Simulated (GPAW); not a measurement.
# MgSc (Pm-3m) in GPAW: reference runs

Reference runs on MgSc: the cell as given and a disturbed copy.

Program: GPAW 26.7.0. These are calculated values, not measurements. Logs are shortened: lines on timing, memory, paths and dates and some standing lists are left out, and cuts for length are marked. The log counts tension as positive stress, the text compression.

## (1) Starting point

Symmetry: Pm-3m, No. 221, cubic system. Conventional cell: a = 3.596 Å, b = 3.596 Å, c = 3.596 Å, α = 90.00°, β = 90.00°, γ = 90.00°. Sc (site symmetry m-3m) has 8 Mg at 3.11 Å as nearest neighbours. Mg (site symmetry m-3m) is surrounded by 8 Sc at 3.11 Å.

The cell comes from a database or a generator and needn't be the stable form of this composition.

## (2) Single point, PBE

run.py

```python
from ase import Atoms
from ase.dft.bandgap import bandgap
from ase.io import write
from ase.units import Bohr, GPa
from gpaw import GPAW, PW
from gpaw.elf import elf_from_dft_calculation

atoms = Atoms(['Sc', 'Mg'],
              cell=[[3.59645124, 0.0, 0.0],
                    [0.0, 3.59645124, 0.0],
                    [0.0, 0.0, 3.59645124]],
              scaled_positions=[[0.5, 0.5, 0.5],
                                [0.0, 0.0, 0.0]],
              pbc=True)

calc = GPAW(mode=PW(800),
            xc='PBE',
            kpts={'size': (7, 7, 7), 'gamma': True},
            occupations={'name': 'fermi-dirac', 'width': 0.05},
            nbands=21,
            convergence={'density': 1e-05, 'energy': 1e-05},
            maxiter=150,
            txt='gpaw.txt')
atoms.calc = calc
energy = atoms.get_potential_energy()
forces = atoms.get_forces()
stress = atoms.get_stress()
calc.write('gs.gpw')
write('result.traj', atoms)
print(f'Energy: {energy:.6f} eV')
print('Forces (eV/A):')
print(forces.round(4))
print('Stress (GPa):', (stress / GPa).round(3))
print('Fermi level:', round(calc.get_fermi_level(), 4), 'eV')
print(f'Gap: {bandgap(calc)[0]:.4f} eV, direct: {bandgap(calc, direct=True)[0]:.4f} eV')

# fields on the real-space grid
write('density.cube', atoms, data=calc.get_pseudo_density() * Bohr**3)
write('potential.cube', atoms, data=calc.get_electrostatic_potential())
write('elf.cube', atoms, data=elf_from_dft_calculation(calc).data)
```

Potentials or basis: GPAW PAW data sets (gpaw-data 1.2.1), pw.

On the command line:

```console
OMP_NUM_THREADS=1 python run.py
```

gpaw.txt:

```text
__  _  _
 | _ |_)|_||  |
 |__||  | ||/\| - 26.7.0

Input parameters:
  mode=PW(ecut=800.0),
  convergence={'density': 1e-05, 'energy': 1e-05},
  kpts=MonkhorstPack(size=(7, 7, 7), gamma=True),
  maxiter=150,
  nbands=21,
  occupations=Occupations(name='fermi-dirac', width=0.05),
  xc=XC(name='PBE')

Diagonalizing LCAO Hamiltonian
Converting LCAO to pw mode
   .--------.
  /|        |
 * |        |
 | |  Sc    |
 | .--------.
 |/        /
 Mg-------*

Atoms  # Å, Bohr magnetons
|   | symbol |        x |        y |        z |    initial magnetic moments |
|---|--------|----------|----------|----------|-----------------------------|
| 0 |     Sc | 1.798226 | 1.798226 | 1.798226 | ( 0.0000,  0.0000,  0.0000) |
| 1 |     Mg | 0.000000 | 0.000000 | 0.000000 | ( 0.0000,  0.0000,  0.0000) |

Unit cell  # Å
| periodic |        x |        y |        z |  lengths |    angles |
|----------|----------|----------|----------|----------|-----------|
|      yes | 3.596451 | 0.000000 | 0.000000 | 3.596451 | 90.000000 |
|      yes | 0.000000 | 3.596451 | 0.000000 | 3.596451 | 90.000000 |
|      yes | 0.000000 | 0.000000 | 3.596451 | 3.596451 | 90.000000 |

Number of symmetries: 48
Symmetry operations  # r_c * U_cc + t_c -> r_c
|    | kind |            matrix            |
|----|------|------------------------------|
|  0 |  E   |  1, 0, 0,  0, 1, 0,  0, 0, 1 |
|  1 |  σ   |  1, 0, 0,  0, 1, 0,  0, 0,-1 |
|  2 |  σ   |  1, 0, 0,  0, 0, 1,  0, 1, 0 |
|  3 |  C4  |  1, 0, 0,  0, 0, 1,  0,-1, 0 |
|  4 |  C4  |  1, 0, 0,  0, 0,-1,  0, 1, 0 |
|  5 |  σ   |  1, 0, 0,  0, 0,-1,  0,-1, 0 |
|  6 |  σ   |  1, 0, 0,  0,-1, 0,  0, 0, 1 |
|  7 |  C2  |  1, 0, 0,  0,-1, 0,  0, 0,-1 |
|  8 |  σ   |  0, 1, 0,  1, 0, 0,  0, 0, 1 |
|  9 |  C2  |  0, 1, 0,  1, 0, 0,  0, 0,-1 |
| 10 |  C3  |  0, 1, 0,  0, 0, 1,  1, 0, 0 |
| 11 |  S6  |  0, 1, 0,  0, 0, 1, -1, 0, 0 |
| 12 |  S6  |  0, 1, 0,  0, 0,-1,  1, 0, 0 |
| 13 |  C3  |  0, 1, 0,  0, 0,-1, -1, 0, 0 |
| 14 |  C4  |  0, 1, 0, -1, 0, 0,  0, 0, 1 |
| 15 |  S4  |  0, 1, 0, -1, 0, 0,  0, 0,-1 |
| 16 |  C3  |  0, 0, 1,  1, 0, 0,  0, 1, 0 |
| 17 |  S6  |  0, 0, 1,  1, 0, 0,  0,-1, 0 |
| 18 |  σ   |  0, 0, 1,  0, 1, 0,  1, 0, 0 |
| 19 |  C4  |  0, 0, 1,  0, 1, 0, -1, 0, 0 |
| 20 |  C2  |  0, 0, 1,  0,-1, 0,  1, 0, 0 |
| 21 |  S4  |  0, 0, 1,  0,-1, 0, -1, 0, 0 |
| 22 |  S6  |  0, 0, 1, -1, 0, 0,  0, 1, 0 |
| 23 |  C3  |  0, 0, 1, -1, 0, 0,  0,-1, 0 |
| 24 |  S6  |  0, 0,-1,  1, 0, 0,  0, 1, 0 |
| 25 |  C3  |  0, 0,-1,  1, 0, 0,  0,-1, 0 |
| 26 |  C4  |  0, 0,-1,  0, 1, 0,  1, 0, 0 |
| 27 |  σ   |  0, 0,-1,  0, 1, 0, -1, 0, 0 |
| 28 |  S4  |  0, 0,-1,  0,-1, 0,  1, 0, 0 |
| 29 |  C2  |  0, 0,-1,  0,-1, 0, -1, 0, 0 |
| 30 |  C3  |  0, 0,-1, -1, 0, 0,  0, 1, 0 |
| 31 |  S6  |  0, 0,-1, -1, 0, 0,  0,-1, 0 |
| 32 |  C4  |  0,-1, 0,  1, 0, 0,  0, 0, 1 |
| 33 |  S4  |  0,-1, 0,  1, 0, 0,  0, 0,-1 |
| 34 |  S6  |  0,-1, 0,  0, 0, 1,  1, 0, 0 |
| 35 |  C3  |  0,-1, 0,  0, 0, 1, -1, 0, 0 |
| 36 |  C3  |  0,-1, 0,  0, 0,-1,  1, 0, 0 |
| 37 |  S6  |  0,-1, 0,  0, 0,-1, -1, 0, 0 |
| 38 |  σ   |  0,-1, 0, -1, 0, 0,  0, 0, 1 |
| 39 |  C2  |  0,-1, 0, -1, 0, 0,  0, 0,-1 |
| 40 |  σ   | -1, 0, 0,  0, 1, 0,  0, 0, 1 |
| 41 |  C2  | -1, 0, 0,  0, 1, 0,  0, 0,-1 |
| 42 |  C2  | -1, 0, 0,  0, 0, 1,  0, 1, 0 |
| 43 |  S4  | -1, 0, 0,  0, 0, 1,  0,-1, 0 |
| 44 |  S4  | -1, 0, 0,  0, 0,-1,  0, 1, 0 |
| 45 |  C2  | -1, 0, 0,  0, 0,-1,  0,-1, 0 |
[... 66 lines left out ...]
    |   3s |  2.000 |     -55.031 |    1.228 |
    |   4s |  2.000 |      -4.183 |    1.228 |
    |   3p |  6.000 |     -33.625 |    1.281 |
    |   4p |  0.000 |      -1.467 |    1.281 |
    |   3d |  1.000 |      -3.233 |    1.196 |
    |    d |        |      23.979 |    1.196 |

    Using partial waves for Sc as LCAO basis

  Mg:
    name:    Magnesium
    Z:       12.0
    valence: 10
    core:    2
    charge:  0.0  # [|e|]
    compensation charges:
      type: gauss
      rc: 0.33  # [Å]
      lmax: 2
    cutoffs:
      filter: 1.86  # [Å]
      core: 0.54  # [Å]
    projectors
    | kind |    occ | energy [eV] | rcut [Å] |
    |------|--------|-------------|----------|
    |   2s |  2.000 |     -79.840 |    1.090 |
    |   3s |  2.000 |      -4.705 |    1.090 |
    |   2p |  6.000 |     -46.613 |    1.085 |
    |   3p |  0.000 |      -1.330 |    1.085 |
    |    d |        |       0.000 |    1.037 |

    Using partial waves for Mg as LCAO basis

Reference energy: -26238.528009  # eV

eigensolver:
  PPCG
  Converge bands: occupied
  niter=2

density mixing:
  MSR1-Mixer
  Pratt-step length: 0.05
  Maximum mixing coefficient: 0.75
  Old densities: 10
  SVD Regularization: 0.005
  Good broyden scale: 1.0
  Trust region scale: 1.0
  Backstep threshold: 4.0
  History deletion threshold: 6.0
  Fourier metric: weight=20.0, sigma=0.015

occupation numbers:
  Fermi-Dirac:
    width: 0.0500  # eV

poisson solver:
  ecut: 6400.0  # eV

xc functional:
  name: PBE with 2 nearest neighbor stencil

convergence criteria:
- Maximum integral of absolute [dens]ity change: 1e-05 electrons / valence electron
- Maximum [total energy] change in last 3 cyles: 1e-05 eV / valence electron
- Maximum integral of absolute [eigenst]ate change: 4e-08 eV^2 / valence electron
maximum number of iterations: 150

SCF iterations
|iter     | |      energy | eigst |  dens |
|---------|-|-------------|-------|-------|
|iter:   1| |   -6.449753 | +0.32 |       |
|iter:   2| |   -6.437360 | -1.02 | -1.45 |
|iter:   3| |   -6.374908 | -1.73 | -1.49 |
|iter:   4| |   -6.376732 | -2.94 | -1.98 |
|iter:   5| |   -6.377234 | -3.39 | -2.30 |
|iter:   6| |   -6.377193 | -4.90 | -3.24 |
|iter:   7| |   -6.377196c| -6.34 | -3.97 |
|iter:   8| |   -6.377196c| -7.53c| -4.71 |
|iter:   9| |   -6.377196c| -7.86c| -5.25c|

Converged in 9 steps
Energy contributions relative to reference atoms: (reference = -26238.528009)

Energy contributions:
  Kinetic:          -1.967344
  Coulomb:           3.389402
  Zero:              0.138035
  External:          0.000000
  Xc:               -7.928411
  Entropy:          -0.017756
  Spinorbit:         0.000000
  ----------------------------
  Free energy:      -6.386074
  Extrapolated:     -6.377196

dipole moment: (-5.183341, -5.183341, -5.183341)  # |e|*Ang

Fermi level: 4.666
Eigenvalues  # (at kpt = [0.000, 0.000, 0.000])
| band index |      eig [eV] | occ [0-2] |
|------------|---------------|-----------|
|          0 |       -70.495 |     2.000 |
|        ... |               |           |
|          3 |       -37.271 |     2.000 |
|          4 |       -37.271 |     2.000 |
|          5 |       -23.763 |     2.000 |
|          6 |       -23.763 |     2.000 |
|          7 |       -23.763 |     2.000 |
|          8 |        -1.328 |     2.000 |
[... 8 lines left out ...]
|         17 |        13.045 |     0.000 |
|         18 |        13.045 |     0.000 |
|        ... |               |           |
|         20 |        21.032 |     0.000 |

No gap
No difference between direct/indirect transitions

Forces  # eV/Ang
|       x |       y |       z |
|---------|---------|---------|
| 0.00000 | 0.00000 | 0.00000 |  # Sc   0
| 0.00000 | 0.00000 | 0.00000 |  # Mg   1

Stress tensor  # eV/Ang^3
|         x |         y |        z |
|-----------|-----------|----------|
|  0.000661 | -0.000000 | 0.000000 |
| -0.000000 |  0.000661 | 0.000000 |
|  0.000000 |  0.000000 | 0.000661 |

# Writing to gs.gpw (mode='')
```

Wall time 17 s (1 thread of Arm Neoverse V1, shared host); peak memory 0.17 GiB.

What came out:

```yaml
Free_energy: -6.3861 eV
Pressure: -0.1 GPa
Band_gap_on_the_k_mesh: none (metal or under the smearing width)
```

## (3) Single point, PBE (atoms moved at random, drawn with an rms of 0.05 Å)

run.py

```python
from ase.dft.bandgap import bandgap
from ase.io import read, write
from ase.units import GPa
from gpaw import GPAW, PW

atoms = read('POSCAR')

calc = GPAW(mode=PW(800),
            xc='PBE',
            kpts={'size': (7, 7, 7), 'gamma': True},
            occupations={'name': 'fermi-dirac', 'width': 0.05},
            nbands=21,
            convergence={'density': 1e-05, 'energy': 1e-05},
            maxiter=150,
            txt='gpaw.txt')
atoms.calc = calc
energy = atoms.get_potential_energy()
forces = atoms.get_forces()
stress = atoms.get_stress()
calc.write('gs.gpw')
write('result.traj', atoms)
print(f'Energy: {energy:.6f} eV')
print('Forces (eV/A):')
print(forces.round(4))
print('Stress (GPa):', (stress / GPa).round(3))
print('Fermi level:', round(calc.get_fermi_level(), 4), 'eV')
print(f'Gap: {bandgap(calc)[0]:.4f} eV, direct: {bandgap(calc, direct=True)[0]:.4f} eV')
```

POSCAR

```
MgSc
1.0
    3.5964512400      0.0000000000      0.0000000000
    0.0000000000      3.5964512400      0.0000000000
    0.0000000000      0.0000000000      3.5964512400
Sc Mg
1 1
Direct
    0.5061430000      0.4888520000      0.5067780000
    0.0035080000      0.0058610000     -0.0033090000
```

Potentials or basis: GPAW PAW data sets (gpaw-data 1.2.1), pw.

On the command line:

```console
OMP_NUM_THREADS=1 python run.py
```

Wall time 2 min (1 thread of Arm Neoverse V1, shared host); peak memory 0.37 GiB.

The run converged. Its results:

```yaml
Free_energy: -6.3761 eV
Pressure: 0.0 GPa
Largest_force: 0.277 eV/Å
Band_gap_on_the_k_mesh: none (metal or under the smearing width)
```

Forces in eV/Å, atoms in the order of the input:
```
Sc  -0.037  0.236 -0.140
Mg   0.037 -0.236  0.140
```

Stress tensor (GPa, compression positive):
```
-0.01 -0.02  0.01
-0.02 -0.07 -0.07
 0.01 -0.07 -0.03
```

Levels at points of the mesh, in eV from the Fermi level:
| k point | band 6 | band 7 | band 8 | band 9 | band 10 | band 11 | band 12 | band 13 | band 14 | band 15 |
| --- | --- | --- | --- | --- | --- | --- | --- | --- | --- | --- |
| (0.00, 0.00, 0.00) | -28.43 | -28.43 | -28.43 | -5.99 | -0.14 | -0.14 | 2.36 | 2.36 | 2.36 | 5.14 |
